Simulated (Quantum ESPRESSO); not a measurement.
CrSiTe3 under changes of volume

One of the cells (29.325 Å³/atom); the others are scaled copies at fixed shape and fractional positions:

```
CELL_PARAMETERS angstrom
3.41526 1.97180 7.25768
-3.41526 1.97180 7.25768
0.00000 -3.94360 7.25768
ATOMIC_POSITIONS crystal
Te 0.43975 0.07765 0.72118
Te 0.07765 0.72118 0.43975
Te 0.72118 0.43975 0.07765
Te 0.27882 0.56025 0.92235
Te 0.92235 0.27882 0.56025
Te 0.56025 0.92235 0.27882
Cr 0.66619 0.66619 0.66619
Cr 0.33381 0.33381 0.33381
Si 0.05220 0.05220 0.05220
Si 0.94780 0.94780 0.94780
```

The cell is a database's computed one.

* Program: Quantum ESPRESSO 7.5
* Functional: LDA
* Potentials or basis: GBRV 1.5 LDA
* Cutoff: 612 eV
* Density cutoff: 4898 eV
* k mesh: 3 × 3 × 3
* Occupations: fermi-dirac, width 0.05 eV
* Spin: collinear spin, ferromagnetic start
* Starting moments: [0.0, 0.0, 0.0, 0.0, 0.0, 0.0, 3.0, 3.0, 0.0, 0.0] μB

```tsv
volume (Å³/atom)	energy over the lowest point (meV/atom)	pressure (GPa)	gap on the mesh (eV)
27.565	0.00	0.1	0.38
28.152	1.80	-1.2	0.43
28.738	?	?	?
29.325	18.22	-3.3	0.51
29.911	31.91	-4.2	0.55
30.498	48.71	-5.0	0.59
31.084	68.28	-5.7	0.62
```

**Question.** What does the run at 28.738 Å³/atom give?

**Answer.** Energy over the lowest point 8.03 meV/atom; pressure -2.3 GPa; gap on the mesh 0.47 eV.

Worked out: A Birch-Murnaghan fit of order 3 (a polynomial in V^(-2/3)) to the other rows has its minimum at 27.64 Å³/atom with B0 = V·E''(V) = 63 GPa and B' = 4.6 at fixed shape and positions, which overstates the stiffness. It gives 8.03 meV/atom at 28.738 Å³/atom, against the run's 8.03, and -dE/dV = -2.3 GPa, against -2.3. A straight line through the other rows of the gap, of slope 2 eV per unit of ln V, gives 0.47 eV, against the run's 0.47.

Energies are extrapolated to zero smearing.

Caveats: spin-orbit coupling is left out, which moves the levels of the heavy elements; an odd mesh through Γ misses points on the zone boundary, where band edges often lie; only a ferromagnetic start was run, and an antiferromagnetic order may lie lower in energy.

Run times: 7 timed runs behind this (LDA single point; inputs of 10 atoms) needed 1.8 to 2.1 min of wall time each (median 2 min), on 2 MPI ranks of Intel Xeon 6975P-C (Granite Rapids). Launch command: `OMP_NUM_THREADS=1 mpirun -n 2 pw.x -nk 2 -in pw.in > pw.out`. The hosts were shared, so the times are rough.
